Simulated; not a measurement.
**Hf₃N₄: excitons and shallow donors from band masses and screening**

Level of theory: DFT r2SCAN, scalar-relativistic, plane waves, PAW.

Cutoff 500 eV; k points 6×6×6 on the computed 14-atom cell (Γ-centred); Gaussian smearing, width 0.02 eV; no spin polarisation.

Relaxed cell: Fd-3m, a = 9.042 Å, b = 9.042 Å, c = 9.042 Å, α = 90.00°, β = 90.00°, γ = 90.00°, 14 atoms in the primitive cell. Whether it is the stable form of this composition wasn't checked.

The calculation gives a Kohn–Sham gap of 1.29 eV, an electron mass of 0.29 mₑ and a hole mass of 0.648 mₑ (harmonic means over x, y, z and over the bands degenerate at each edge), and ε∞ = 8.13 (independent particles, mean of the diagonal). The masses depend on direction at the band edges, which the isotropic model averages.

Q: Estimate the binding energy and radius of a Wannier–Mott exciton and of a shallow donor, and say whether the hydrogenic model can hold.

A: The reduced mass is μ = mₙmₕ/(mₙ + mₕ) = 0.2 mₑ, with mₙ and mₕ the band masses. With E_b = 13.606 eV × μ/ε² and a = 0.529 Å × ε/μ (μ in mₑ) the exciton has E_b = 41 meV and a = 21 Å. For a donor μ is the electron mass: 60 meV and 14.8 Å. The exciton's radius is 3 times the shortest lattice vector (6.39 Å), so the continuum picture is reasonable. In a polar crystal the ions screen too, so a state bound more weakly than an optical phonon feels the larger static constant, which lowers the energy and widens the orbit. The other way, the small Kohn–Sham gap and the missing local fields make ε∞ too large and the masses tend to be too light, which underbinds. The edges lie at different points of the zone, so the exciton is indirect.

Spin-orbit coupling is left out, which matters for the bands of heavy elements.

Cost: 4 runs of about 15 core-minutes in all, on Oxide Virtual Turin-like Processor (Zen 5) (shared hosts).